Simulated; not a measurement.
## LaSb: the effect of functional

Crystal: LaSb.

```
La Sb
1.0
     0.00000    3.24500    3.24500
     3.24500    0.00000    3.24500
     3.24500    3.24500    0.00000
La Sb
1 1
Cartesian
  0.0000 0.0000 0.0000
  3.2450 3.2450 3.2450
```

Alike in all runs:

```yaml
Program: an electronic-structure code
Task: equation of state
Potentials_or_basis: built-in PAW
k_mesh: 7 × 7 × 7
Occupations: fermi-dirac, width 0.05 eV
Spin: no spin polarisation
```

Q: One run gave: V0 of scaled cells 33.60 Å³/atom; B0 58 GPa. Which functional did it use?
A. r2SCAN
B. PBEsol
C. LDA

A: B.

```tsv
functional	cutoff	V0 of scaled cells (Å³/atom)	B0 (GPa)
LDA	420 eV	32.80	61
PBEsol	420 eV	33.60	58
r2SCAN	500 eV	35.34	55
```

Caveats: the PAW data sets come from PBE, with cores solved anew for the run's functional, which leaves a small shift of forces and pressure; the magnetic or orbital state may not be the lowest (some runs).

Not every run made on this cell is shown here.

Timing: 3 timed runs behind this (inputs of 2 atoms) took 5.7 to 13 s of wall time each, on 2 threads of Intel Xeon 6975P-C (Granite Rapids). The hosts were shared with other jobs. The program was a development build.
